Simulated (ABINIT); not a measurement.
# HfS (P-6m2) in ABINIT: equation of state

How stiff is HfS in PBE, and what volume does it want? The cell is scaled to several volumes.

Everything below comes from runs of ABINIT 10.8.3 (patched build). Logs are shortened: lines on timing, memory, paths and dates and some standing lists are left out, and cuts for length are marked. The log counts tension as positive stress, the text compression.

**1. Starting point**

Symmetry: P-6m2, No. 187, hexagonal system. The conventional cell has a = 3.385 Å, b = 3.385 Å, c = 3.429 Å, α = 90.00°, β = 90.00°, γ = 120.00°. Hf (site symmetry -6m2) has 6 S at 2.60 Å as nearest neighbours. Around S (site symmetry -6m2) lie 6 Hf at 2.60 Å.

The cell comes from a database or a generator and needn't be the stable form of this composition.

**2. Equation of state, PBE**

run.abi

```
# Datasets: one volume each
ndtset 7
getwfk -1
scalecart1 3*0.9795861087
scalecart2 3*0.9864848297
scalecart3 3*0.9932883884
scalecart4 3*1.0000000000
scalecart5 3*1.0066227096
scalecart6 3*1.0131594038
scalecart7 3*1.0196128224

# Pseudopotentials
pp_dirpath "./"
pseudos "Hf.GGA_PBE-JTH.xml, S.GGA_PBE-JTH.xml"

# Structure
acell 6.3970933118 6.3970933117 6.4803167811
rprim
     1.0000000000     0.0000000000     0.0000000000
    -0.5000000000     0.8660254038     0.0000000000
     0.0000000000     0.0000000000     1.0000000000
ntypat 2
znucl 72 16
natom 2
typat 1 2
xred
     0.0000000000     0.0000000000     0.0000000000
     0.6666666667     0.3333333333     0.5000000000

# Plane-wave basis
ecut 20.0
pawecutdg 40.0

# k points
kptopt 1
ngkpt 9 9 8
nshiftk 1
shiftk 0.0 0.0 0.0

# Exchange and correlation
ixc 11

# Bands and occupations
nband 13
occopt 3
tsmear 0.05 eV

# SCF cycle
nstep 100
tolvrs 1.0e-9

# Output
iomode 3
prtwf 1
prtden 0
prteig 0
prtebands 0
```

Potentials or basis: JTH PAW PBE v2.0.

The run is started by

```
$ abinit run.abi > log 2>&1
```

run.abo:

```text
.Version 10.8.3 of ABINIT
 DATASET    1 : space group P-6 m 2 (#187); Bravais hP (primitive hexag.)
================================================================================
 Values of the parameters that define the memory need for DATASET  1.
     intxc =       0    ionmov =       0      iscf =      17    lmnmax =      18
     lnmax =       6     mgfft =      27  mpssoang =       3    mqgrid =    3001
     natom =       2  nloc_mem =       2    nspden =       1   nspinor =       1
    nsppol =       1      nsym =      12    n1xccc =       1    ntypat =       2
    occopt =       3   xclevel =       2
       mpw =         937          nfft =       19683          nkpt =          60
 PAW method is used; the additional fine FFT grid is defined by:
   mgfftf=        40    nfftf =     51840
================================================================================
================================================================================
[... 71 lines left out ...]
 DATASET    7 : space group P-6 m 2 (#187); Bravais hP (primitive hexag.)
================================================================================
 Values of the parameters that define the memory need for DATASET  7.
     intxc =       0    ionmov =       0      iscf =      17    lmnmax =      18
     lnmax =       6     mgfft =      30  mpssoang =       3    mqgrid =    3001
     natom =       2  nloc_mem =       2    nspden =       1   nspinor =       1
    nsppol =       1      nsym =      12    n1xccc =       1    ntypat =       2
    occopt =       3   xclevel =       2
       mpw =        1081          nfft =       27000          nkpt =          60
 PAW method is used; the additional fine FFT grid is defined by:
   mgfftf=        40    nfftf =     64000
================================================================================
================================================================================

--------------------------------------------------------------------------------
------------- Echo of variables that govern the present computation ------------
--------------------------------------------------------------------------------
 -outvars: echo values of preprocessed input variables --------
            acell      6.3970933118E+00  6.3970933117E+00  6.4803167811E+00 Bohr
              amu      1.78490000E+02  3.20660000E+01
             ecut      2.00000000E+01 Hartree
           getwfk          -1
                       outvar_i_n : Printing only first  50 k-points.
              ixc          11
           jdtset        1    2    3    4    5    6    7
                       outvar_i_n : Printing only first  50 k-points.
         kptrlatt        9    0    0      0    9    0      0    0    8
          kptrlen1     5.07842264E+01
          kptrlen2     5.11418736E+01
          kptrlen3     5.14945873E+01
          kptrlen4     5.18425342E+01
          kptrlen5     5.21858723E+01
          kptrlen6     5.25247511E+01
          kptrlen7     5.28593127E+01
            natom           2
            nband          13
           ndtset           7
            ngfft1         27      27      27
            ngfft2         27      27      27
            ngfft3         27      27      27
            ngfft4         27      27      30
            ngfft5         27      27      30
            ngfft6         30      30      30
            ngfft7         30      30      30
          ngfftdg1         36      36      40
          ngfftdg2         36      36      40
          ngfftdg3         40      40      40
          ngfftdg4         40      40      40
          ngfftdg5         40      40      40
          ngfftdg6         40      40      40
          ngfftdg7         40      40      40
             nkpt          60
            nstep         100
             nsym          12
           ntypat           2
                       prtocc : prtvol=0, do not print more k-points.
           occopt           3
        pawecutdg      4.00000000E+01 Hartree
         pawxcdev           0
           prtden           0
        prtebands           0
           prteig           0
            rprim1     9.7958610870E-01  0.0000000000E+00  0.0000000000E+00
                      -4.8979305435E-01  8.4834645534E-01  0.0000000000E+00
                       0.0000000000E+00  0.0000000000E+00  9.7958610870E-01
            rprim2     9.8648482970E-01  0.0000000000E+00  0.0000000000E+00
                      -4.9324241485E-01  8.5432092298E-01  0.0000000000E+00
[... 31 lines left out ...]
                       1.7038075822E+00  9.8369376621E-01  1.7259733958E+00
           xangst6     0.0000000000E+00  0.0000000000E+00  0.0000000000E+00
                       1.7148715777E+00  9.9008156700E-01  1.7371813292E+00
           xangst7     0.0000000000E+00  0.0000000000E+00  0.0000000000E+00
                       1.7257946211E+00  9.9638798905E-01  1.7482464767E+00
            xcart1     0.0000000000E+00  0.0000000000E+00  0.0000000000E+00
                       3.1332518722E+00  1.8089838118E+00  3.1740141494E+00
            xcart2     0.0000000000E+00  0.0000000000E+00  0.0000000000E+00
                       3.1553177531E+00  1.8217235542E+00  3.1963670981E+00
            xcart3     0.0000000000E+00  0.0000000000E+00  0.0000000000E+00
                       3.1770792531E+00  1.8342875620E+00  3.2184117059E+00
            xcart4     0.0000000000E+00  0.0000000000E+00  0.0000000000E+00
                       3.1985466559E+00  1.8466817728E+00  3.2401583905E+00
            xcart5     0.0000000000E+00  0.0000000000E+00  0.0000000000E+00
                       3.2197297016E+00  1.8589118099E+00  3.2616170186E+00
            xcart6     0.0000000000E+00  0.0000000000E+00  0.0000000000E+00
                       3.2406376229E+00  1.8709830039E+00  3.2827969432E+00
            xcart7     0.0000000000E+00  0.0000000000E+00  0.0000000000E+00
                       3.2612791834E+00  1.8829004144E+00  3.3037070416E+00
             xred      0.0000000000E+00  0.0000000000E+00  0.0000000000E+00
                       6.6666666667E-01  3.3333333333E-01  5.0000000000E-01
            znucl       72.00000   16.00000

================================================================================

 chkinp: Checking input parameters for consistency, jdtset=   1.

 chkinp: Checking input parameters for consistency, jdtset=   2.
[... 40 lines left out ...]
 getcut: wavevector=  0.0000  0.0000  0.0000  ngfft=  36  36  40
         ecut(hartree)=     40.000   => boxcut(ratio)=   2.01782

--- Pseudopotential description ------------------------------------------------
- pspini: atom type   1  psp file is ./Hf.GGA_PBE-JTH.xml
 Pseudopotential format is: paw10
 basis_size (lnmax)=  6 (lmn_size= 18), orbitals=   0   0   1   1   2   2
 Spheres core radius: rc_sph= 2.41119446
 Shapefunction is SIN type: shapef(r)=[sin(pi*r/rshp)/(pi*r/rshp)]**2
 Radius for shape functions =  2.41119446
 Compensation charge density is not taken into account in XC energy/potential

- pspini: atom type   2  psp file is ./S.GGA_PBE-JTH.xml
 Pseudopotential format is: paw10
 basis_size (lnmax)=  4 (lmn_size=  8), orbitals=   0   0   1   1
 Spheres core radius: rc_sph= 1.90380259
 Shapefunction is SIN type: shapef(r)=[sin(pi*r/rshp)/(pi*r/rshp)]**2
 Radius for shape functions =  1.40128485
 Compensation charge density is not taken into account in XC energy/potential

   1.72914316E+03                                ecore*ucvol(ha*bohr**3)
--------------------------------------------------------------------------------

[... 901 lines left out ...]
 getcut: wavevector=  0.0000  0.0000  0.0000  ngfft=  30  30  30
         ecut(hartree)=     20.000   => boxcut(ratio)=   2.26969

 getcut : COMMENT -
  Note that boxcut > 2.2 ; recall that boxcut=Gcut(box)/Gcut(sphere) = 2
  is sufficient for exact treatment of convolution.
  Such a large boxcut is a waste : you could raise ecut
  e.g. ecut=   25.757531 Hartrees makes boxcut=2

 Fine grid specifications (used for densities):

 getcut: wavevector=  0.0000  0.0000  0.0000  ngfft=  40  40  40
         ecut(hartree)=     40.000   => boxcut(ratio)=   2.13989
--------------------------------------------------------------------------------
[... 174 lines left out ...]
 getcut: wavevector=  0.0000  0.0000  0.0000  ngfft=  30  30  30
         ecut(hartree)=     20.000   => boxcut(ratio)=   2.25533

 getcut : COMMENT -
  Note that boxcut > 2.2 ; recall that boxcut=Gcut(box)/Gcut(sphere) = 2
  is sufficient for exact treatment of convolution.
  Such a large boxcut is a waste : you could raise ecut
  e.g. ecut=   25.432510 Hartrees makes boxcut=2

 Fine grid specifications (used for densities):

 getcut: wavevector=  0.0000  0.0000  0.0000  ngfft=  40  40  40
         ecut(hartree)=     40.000   => boxcut(ratio)=   2.12634
--------------------------------------------------------------------------------
[... 143 lines left out ...]
-Cartesian components of stress tensor (GPa)         [Pressure= -6.6033E+00 GPa]
- sigma(1 1)=  6.47322421E+00  sigma(3 2)=  0.00000000E+00
- sigma(2 2)=  6.47322421E+00  sigma(3 1)=  0.00000000E+00
- sigma(3 3)=  6.86344679E+00  sigma(2 1)= -7.80574960E-09

== END DATASET(S) ==============================================================
================================================================================

 -outvars: echo values of variables after computation  --------
            acell      6.3970933118E+00  6.3970933117E+00  6.4803167811E+00 Bohr
           etotal1    -6.0466585311E+01
           etotal2    -6.0468337159E+01
           etotal3    -6.0469468492E+01
           etotal4    -6.0470032005E+01
           etotal5    -6.0470090094E+01
           etotal6    -6.0469686882E+01
           etotal7    -6.0468876711E+01
            fcart1    -0.0000000000E+00 -0.0000000000E+00 -0.0000000000E+00
                      -0.0000000000E+00 -0.0000000000E+00 -0.0000000000E+00
            fcart2     8.5336737337E-29 -1.4780756482E-28 -0.0000000000E+00
                      -8.5336737337E-29  1.4780756482E-28 -0.0000000000E+00
            fcart3    -8.4752220788E-29  2.4465858744E-29 -0.0000000000E+00
                       8.4752220788E-29 -2.4465858744E-29 -0.0000000000E+00
            fcart4     4.2091698400E-29  2.4301653401E-29 -0.0000000000E+00
                      -4.2091698400E-29 -2.4301653401E-29 -0.0000000000E+00
            fcart5    -0.0000000000E+00  9.6567077893E-29 -0.0000000000E+00
                      -0.0000000000E+00 -9.6567077893E-29 -0.0000000000E+00
[... 38 lines left out ...]
                       0.0000000000E+00  0.0000000000E+00 -2.6531203638E-13
           xangst1     0.0000000000E+00  0.0000000000E+00  0.0000000000E+00
                       1.6580454856E+00  9.5727300746E-01  1.6796159538E+00
           xangst2     0.0000000000E+00  0.0000000000E+00  0.0000000000E+00
                       1.6697222470E+00  9.6401458877E-01  1.6914446248E+00
           xangst3     0.0000000000E+00  0.0000000000E+00  0.0000000000E+00
                       1.6812379368E+00  9.7066317539E-01  1.7031101289E+00
           xangst4     0.0000000000E+00  0.0000000000E+00  0.0000000000E+00
                       1.6925979972E+00  9.7722190929E-01  1.7146179788E+00
           xangst5     0.0000000000E+00  0.0000000000E+00  0.0000000000E+00
                       1.7038075822E+00  9.8369376621E-01  1.7259733958E+00
           xangst6     0.0000000000E+00  0.0000000000E+00  0.0000000000E+00
                       1.7148715777E+00  9.9008156700E-01  1.7371813292E+00
           xangst7     0.0000000000E+00  0.0000000000E+00  0.0000000000E+00
                       1.7257946211E+00  9.9638798905E-01  1.7482464767E+00
             xred      0.0000000000E+00  0.0000000000E+00  0.0000000000E+00
                       6.6666666667E-01  3.3333333333E-01  5.0000000000E-01
 Calculation completed.
```

Run time: 2.2 min. Hardware: 1 thread of Arm Neoverse V1, shared host; peak memory 0.16 GiB.

Results:

```
Equilibrium volume                        : 17.23 Å³/atom
Bulk modulus at fixed shape and positions : 154 GPa
Pressure derivative of the bulk modulus   : 4.3
```

Energy against volume, from the lowest point:
```
volume (Å³/atom)  energy (meV/atom)
          15.995              47.69
          16.336              23.85
          16.676               8.46
          17.016               0.79
          17.357               0.00
          17.697               5.49
          18.037              16.51
```

Caveat: pressures at fixed basis lie under the slope of the energies; the cell was scaled at fixed shape and fractional positions, which overstates the stiffness of a crystal with free parameters, most of all of layers and chains. Spin-orbit coupling is left out, which matters for the levels of Hf.
